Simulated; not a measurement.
# Does relaxation matter for the field gradients of Na3Sc2B3O9?

Start: a measured structure from the Crystallography Open Database (COD).

```
Na Sc B O
1.0
     4.30640    2.48630    6.63233
    -4.30640    2.48630    6.63233
     0.00000   -4.97260    6.63233
Na Sc B O
6 4 6 18
Direct
  0.08541 0.41459 0.75000
  0.75000 0.08541 0.41459
  0.41459 0.75000 0.08541
  0.91459 0.58541 0.25000
  0.25000 0.91459 0.58541
  0.58541 0.25000 0.91459
  0.67213 0.67213 0.67213
  0.82787 0.82787 0.82787
  0.32787 0.32787 0.32787
  0.17213 0.17213 0.17213
  0.75000 0.41130 0.08870
  0.08870 0.75000 0.41130
  0.41130 0.08870 0.75000
  0.25000 0.58870 0.91130
  0.91130 0.25000 0.58870
  0.58870 0.91130 0.25000
  0.65016 0.81454 0.40628
  0.40628 0.65016 0.81454
  0.81454 0.40628 0.65016
  0.09372 0.68546 0.84984
  0.68546 0.84984 0.09372
  0.84984 0.09372 0.68546
  0.34984 0.18546 0.59372
  0.59372 0.34984 0.18546
  0.18546 0.59372 0.34984
  0.90628 0.31454 0.15016
  0.31454 0.15016 0.90628
  0.15016 0.90628 0.31454
  0.75000 0.57179 0.92821
  0.92821 0.75000 0.57179
  0.57179 0.92821 0.75000
  0.25000 0.42821 0.07179
  0.07179 0.25000 0.42821
  0.42821 0.07179 0.25000
```

Atoms are numbered from 1 in the order listed; like atoms form one site, named after its first atom.

Method: Kohn–Sham DFT, PBE, plane waves and PAW, scalar-relativistic, 420 eV cutoff, Γ-centred 3×3×3 k-points, Fermi–Dirac smearing 0.02 eV.

The largest force at the start is 0.51 eV/Å. Relaxing the ions at fixed cell moves them by 0.038 Å at most (atom 20, O) and 0.026 Å rms.

```tsv
site	atom	moved (Å)	first shell before	first shell after	V_zz before (10²¹ V/m²)	η before
Na	1	0.024	8 O at 2.43–2.82 Å; also 1 B at 2.81 Å	8 O at 2.43–2.85 Å; also 1 B at 2.82 Å	-1.43	0.93
Sc	7	0.001	6 O at 2.01–2.18 Å	6 O at 2.01–2.19 Å	1.04	0.00
B	11	0.014	3 O at 1.36–1.38 Å	3 O at 1.37–1.39 Å	2.49	0.08
O17	17	0.038	1 B at 1.36 Å, 1 Sc at 2.01 Å, angle 166°; also 1 Na at 2.43 Å	1 B at 1.37 Å, 1 Sc at 2.01 Å, angle 163°; also 1 Na at 2.43 Å	-5.55	0.82
O29	29	0.010	1 B at 1.38 Å, 2 Sc at 2.18 Å; also 2 Na at 2.50 Å	1 B at 1.39 Å, 2 Sc at 2.19 Å; also 2 Na at 2.48 Å	6.01	0.96
```

**Question.** What are V_zz and η after the relaxation?

**Answer.** 

| site | atom | V_zz after | η after | change of V_zz |
| --- | --- | --- | --- | --- |
| Na | 1 | -1.43 | 0.85 | 0.00 |
| Sc | 7 | 1.47 | 0.00 | +0.43 |
| B | 11 | 2.48 | 0.06 | -0.01 |
| O17 | 17 | -5.58 | 0.87 | -0.03 |
| O29 | 29 | 6.23 | 0.89 | +0.22 |

The largest change of V_zz is on Sc, from 1.04 to 1.47. In per cent, |V_zz| changes by 0 on Na, +41 on Sc, -1 on B, 0 to +4 on O (all sites that start above 0.5).

Of two timed runs behind this (inputs of 34 atoms), the shorter took 53 s of wall time and the longer 2.8 min, on one thread of Arm Neoverse V2. Launch command: `dft run input.yaml --threads 1 --pin off --max-ram 3072MiB --backend cpu --events-out ev --progress --plain --runs-dir out`. The hosts were shared with other jobs. The program was a development build.
